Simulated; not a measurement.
**Pressure against volume: WN**

```cif
data_structure
_symmetry_space_group_name_H-M 'P-6m2'
_symmetry_Int_Tables_number 187
_cell_length_a 2.8900
_cell_length_b 2.8900
_cell_length_c 2.8300
_cell_angle_alpha 90.000
_cell_angle_beta 90.000
_cell_angle_gamma 120.000
_cell_volume 20.47
loop_
_atom_site_label
_atom_site_type_symbol
_atom_site_symmetry_multiplicity
_atom_site_Wyckoff_symbol
_atom_site_fract_x
_atom_site_fract_y
_atom_site_fract_z
_atom_site_occupancy
W1 W 1 b 0.00000 0.00000 0.50000 1
N1 N 1 e 0.66667 0.33333 0.00000 1
```

The runs use the primitive cell with vectors (2.890, 0.000, 0.000), (-1.445, 2.503, 0.000), (0.000, 0.000, 2.830) Å, to which the k mesh refers.

The cell comes from COD entry 1539264, which wasn't checked; take it as a given geometry.

Spin polarisation is left out, and whether a magnetic state lies lower isn't shown here.

No spin–orbit coupling, which matters for the heavy atoms here.

Methods: DFT, PBE, all-electron LAPW, scalar-relativistic; DFT, PBE, PAW with the program's default frozen-core files, scalar-relativistic.

For LAPW: a Γ-centred 16×16×14 k mesh, Fermi–Dirac smearing of 0.05 eV, basis error target 0.5 meV/atom, no spin polarisation. PAW takes a cutoff of 420 eV at this cell. The runs share mesh, smearing and spin set-up. Plane-wave (PAW) pressures include the program's estimate of the Pulay term.

The cell above is scaled evenly, with fractional coordinates and shape held.

```json
{"V/V(cell)": "0.9500", "V (Å³/atom)": "9.723", "P, LAPW (GPa)": "27.78", "P, PAW (GPa)": "27.72"}
{"V/V(cell)": "0.9750", "V (Å³/atom)": "9.979", "P, LAPW (GPa)": "15.67", "P, PAW (GPa)": "15.58"}
{"V/V(cell)": "1.0000", "V (Å³/atom)": "10.235", "P, LAPW (GPa)": "5.08", "P, PAW (GPa)": "4.97"}
{"V/V(cell)": "1.0250", "V (Å³/atom)": "10.491", "P, LAPW (GPa)": "?", "P, PAW (GPa)": "?"}
{"V/V(cell)": "1.0500", "V (Å³/atom)": "10.747", "P, LAPW (GPa)": "-12.24", "P, PAW (GPa)": "-12.40"}
```

Problem. Fill in the row V/V(cell) = 1.0250.

Solution. P, LAPW (GPa) = -4.17, P, PAW (GPa) = -4.30.

Problem. What do Birch–Murnaghan fits to the pressures give?

Solution. LAPW: V0 = 10.37 Å³/atom, B0 = 373 GPa, B0′ = 4.5; PAW: V0 = 10.37 Å³/atom, B0 = 374 GPa, B0′ = 4.5.

PAW's V0 lies -0.03 % from the all-electron value and its B0 0.4 %. With shape and internal coordinates held, B0 is an upper bound to the relaxed modulus.

Run times: 10 timed runs behind this (inputs of 2 atoms) needed 7.5 s to 2.1 min of wall time each (median 68 s), on one thread (processor not recorded). The program was a development build.
